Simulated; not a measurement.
Input and command of a calculation (plane waves; scalar-relativistic PAW potentials unless the input names others):

```yaml
crystal:
  lattice:
    - [-0.92839159, -0.92850121, -1.14698625]
    - [-0.92839159, -0.92850121, 1.14698625]
    - [-3.71356636, 3.71400485, 0.0]
  atoms:
    - { symbol: Sn, position: [0.5, 0.5, 0.25] }
    - { symbol: Sn, position: [0.0, 0.0, 0.0] }
    - { symbol: Sn, position: [0.5, 0.5, 0.75] }
    - { symbol: Sn, position: [0.0, 0.0, 0.5] }
basis:
  ecutwfc: 420
kpoints:
  mp_grid: { grid: [18, 18, 6] }
hamiltonian:
  xc: pbe
  dispersion: d3bj
scf:
  occupations: { method: gaussian, width: 0.15 }
  max_iter: 80
output:
  forces: true
  eigenvalues: true
  stress: true
```

```bash
dft run input.yaml --threads 2 --pin off --max-ram 5120MiB --backend cpu --events-out ev --progress --plain --runs-dir out
```

Abridged log:
```
Basis set: ecut = 420 eV, 299 PW (Γ), exchange–correlation on 24×24×72 points (8 copies of the dense FFT grid, shifted against one another)
Bands: 34, of which v1, the nominal top of the filled ones, is band 28 counted from 1 (27 counted from 0)
Symmetry: 16 space group operations
k-points: 524 of 1944
SCF iter   1: F=—  HF=-23720.809275 eV  |F-HF|=—  |Δ(HF+E_count)|=         —  Δρ=5.81e-1  dr2=2.16e1  ethr=1.77e-3  ⟨swp⟩=36.1  Hψ=265373  notcnv=0  defer=17
SCF iter   2: F=—  HF=-23700.330800 eV  |F-HF|=—  |Δ(HF+E_count)|=    2.05e1  Δρ=3.93e-1  dr2=1.01e1  ethr=1.77e-3  ⟨swp⟩=12.1  Hψ=100244  notcnv=0  defer=690
SCF iter   3: F=—  HF=-23692.443766 eV  |F-HF|=—  |Δ(HF+E_count)|=    7.89e0  Δρ=3.69e-2  dr2=8.79e-2  ethr=1.77e-3  ⟨swp⟩=11.2  Hψ=98659  notcnv=0  defer=770
SCF iter   4: F=—  HF=-23692.408115 eV  |F-HF|=—  |Δ(HF+E_count)|=   3.57e-2  Δρ=6.08e-3  dr2=1.07e-3  ethr=1.57e-4  ⟨swp⟩=8.7  Hψ=86373  notcnv=0  defer=587
SCF iter   5: F=—  HF=-23692.425554 eV  |F-HF|=—  |Δ(HF+E_count)|=   1.74e-2  Δρ=1.39e-3  dr2=1.11e-4  ethr=1.92e-6  ⟨swp⟩=11.3  Hψ=102973  notcnv=0  defer=560
SCF iter   6: F=—  HF=-23692.425567 eV  |F-HF|=—  |Δ(HF+E_count)|=   1.28e-5  Δρ=9.20e-5  dr2=5.77e-7  ethr=1.99e-7  ⟨swp⟩=6.3  Hψ=67153  notcnv=0  defer=560
SCF iter   7: F=—  HF=-23692.425779 eV  |F-HF|=—  |Δ(HF+E_count)|=   2.12e-4  Δρ=3.13e-5  dr2=4.26e-8  ethr=1.00e-12  ⟨swp⟩=36.2  Hψ=620079  notcnv=12
SCF iter   8: F=-23692.425779 eV  HF=-23692.425779 eV  |F-HF|=7.28e-11  |Δ(HF+E_count)|=   5.95e-9  Δρ=3.74e-6  dr2=5.05e-10  ethr=7.60e-11  ⟨swp⟩=11.6  Hψ=153489  notcnv=0
SCF 1 converged in 8 iterations: F = -23692.425779 eV  dr2 = 5.05e-10
SCF converged after 8 iterations
Free energy (F): -23692.425779 eV
Harris-Foulkes:  -23692.425779 eV  (|F-HF|=7.28e-11)
Internal energy: -23692.408001 eV  (E = F + TS)
E sigma→0 (E₀):  -23692.416890 eV
Entropy (-TS):   -0.017778 eV (-4.445 meV/atom)
Fermi energy:    90.194529 eV
  E_disp       = -10.998199  (pairwise vdW)
--- Forces (eV/Å), atoms counted from 1 ---
  atom   1  Sn     0.00000000     0.00000000     0.00000000
  atom   2  Sn     0.00000000     0.00000000     0.00000000
  atom   3  Sn     0.00000000     0.00000000     0.00000000
  atom   4  Sn     0.00000000     0.00000000     0.00000000
--- Stress (GPa, compression-positive) ---
     7559.780815       2.387751       0.000000
        2.387750    7558.834762       0.000000
        0.000000       0.000000    7633.774577
  P = ⅓ Tr σ = 7584.1301 GPa (75841.301 kbar)
```

Problem. The run was meant for a cell not far from equilibrium. What is wrong with this input?

Solution. The fault is a lattice far too small (lattice vectors times 0.529). Setting it back cures it. The run converged all the same, with an energy at zero smearing 101.4 eV/atom above the reference's, pressure 7584.13 GPa, largest force 0.000 eV/Å, no gap on the mesh, so convergence alone doesn't show that an input is right. A reference run of the cell with lattice vectors -1.7544 -1.7546 -2.1675; -1.7544 -1.7546 2.1675; -7.0176 7.0185 0.0000 Å and the atoms in their places converged with pressure 0.01 GPa, largest force 0.000 eV/Å, no gap on the mesh.

Time: 37 s on 2 threads of Arm Neoverse V2, on a shared host, peak memory 0.59 GiB.